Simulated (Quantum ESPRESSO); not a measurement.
Input of a Quantum ESPRESSO 7.5 run:

pw.in

```
&CONTROL
  calculation = 'scf'
  prefix = 'pwscf'
  outdir = './tmp'
  pseudo_dir = './pseudo'
  tprnfor = .true.
  disk_io = 'nowf'
/
&SYSTEM
  ibrav = 0
  nat = 2
  ntyp = 1
  ecutwfc = 70
  nbnd = 21
  input_dft = 'pbe0'
  occupations = 'smearing'
  smearing = 'fd'
  degauss = 0.00367493
  nqx1 = 4
  nqx2 = 4
  nqx3 = 2
  ecutfock = 140
  exx_fraction = 0.15
/
&ELECTRONS
  conv_thr = 1d-07
  electron_maxstep = 120
  mixing_beta = 0.5
  adaptive_thr = .true.
/
ATOMIC_SPECIES
Tc    97.9072 Tc_ONCV_PBE-1.2.upf
CELL_PARAMETERS bohr
   5.1778495815    0.0000000000    0.0000000000
  -2.5889247907    4.4841492746    0.0000000000
   0.0000000000    0.0000000000    8.3110154961
ATOMIC_POSITIONS bohr
Tc     2.5889247910    1.4947164247    6.2332616221
Tc    -0.0000000003    2.9894328499    2.0777538740
K_POINTS automatic
4 4 2 0 0 0
```

Potentials or basis: SG15 PBE 1.2.

The run is started by

```console
$ OMP_NUM_THREADS=1 mpirun -n 2 pw.x -nk 2 -in pw.in > pw.out
```

Estimate the band gap on the k mesh.

none (metal or under the smearing width).

Caveat: the k mesh is coarse (spacing up to 0.71 Å⁻¹), so the values aren't converged, least of all with exact exchange; the mesh is coarse for exact exchange, which widens gaps.

The PBE0 single point behind this (2 atoms in its input) needed 44 s on 2 MPI ranks of Arm Neoverse V2. The host was shared with other jobs, which can slow a run.
